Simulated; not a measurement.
## NbGa3: levels along high-symmetry lines

```xyz
4
Lattice="-1.8965 1.8965 4.3525 1.8965 -1.8965 4.3525 1.8965 1.8965 -4.3525" Properties=species:S:1:pos:R:3 pbc="T T T"
Nb    0.0000    0.0000    0.0000
Ga    0.0000    0.0000    4.3525
Ga    0.0000    1.8965    2.1762
Ga    1.8965    0.0000    2.1762
```

Atom numbers follow the list: Nb1, Ga2, Ga3, Ga4.

The structure is an experimental refinement, used without relaxation.

Theory: DFT, PBE, all-electron LAPW, scalar-relativistic.

Sampling and basis: a Γ-centred 10×10×12 k mesh, Fermi–Dirac smearing of 0.05 eV, basis error target 1 meV/atom, no spin polarisation; this mesh doesn't keep the crystal's whole symmetry, which leaves small spurious terms.

Points in fractions of the reciprocal vectors of this cell: Γ (0, 0, 0), X (0, 0, 0.5), P (0.25, 0.25, 0.25), N (0, 0.5, 0), M (0.5, 0.5, -0.5), S (0.297, 0.703, -0.297), S0 (-0.297, 0.297, 0.297). The path joins them by straight lines in the order Γ–X–P–N–Γ–M–S–S0–Γ; legs that retrace an earlier one aren't tabulated. Energies are in eV from the Fermi level.

(1) List the levels at P between -14 and 6.5 eV.

(2) List the levels at S between -14 and 6.5 eV.

(3) List the levels at X between -14 and 6.5 eV.

(4) What is the band gap?

Answers

(1) -7.69, -6.27 (×2), -5.19, -2.79 (×2), -2.16, 0.82, 1.41, 2.22, 2.52 (×2), 4.03.

(2) -8.73, -8.29, -6.87, -2.46, -1.99, -1.58, -0.31, 0.75, 1.05, 2.04, 2.90, 4.78, 4.87.

(3) -7.77, -6.35, -6.17, -4.55, -3.33, -3.20, -2.33, 1.41, 1.78, 2.11, 2.85, 3.13, 3.48, 6.21.

(4) None at this level of theory (metallic, semimetallic, or a small gap that the functional closes).

Run time: the run behind this (4 atoms in its input) took 6.6 min on one thread (processor not recorded). The program was a development build.
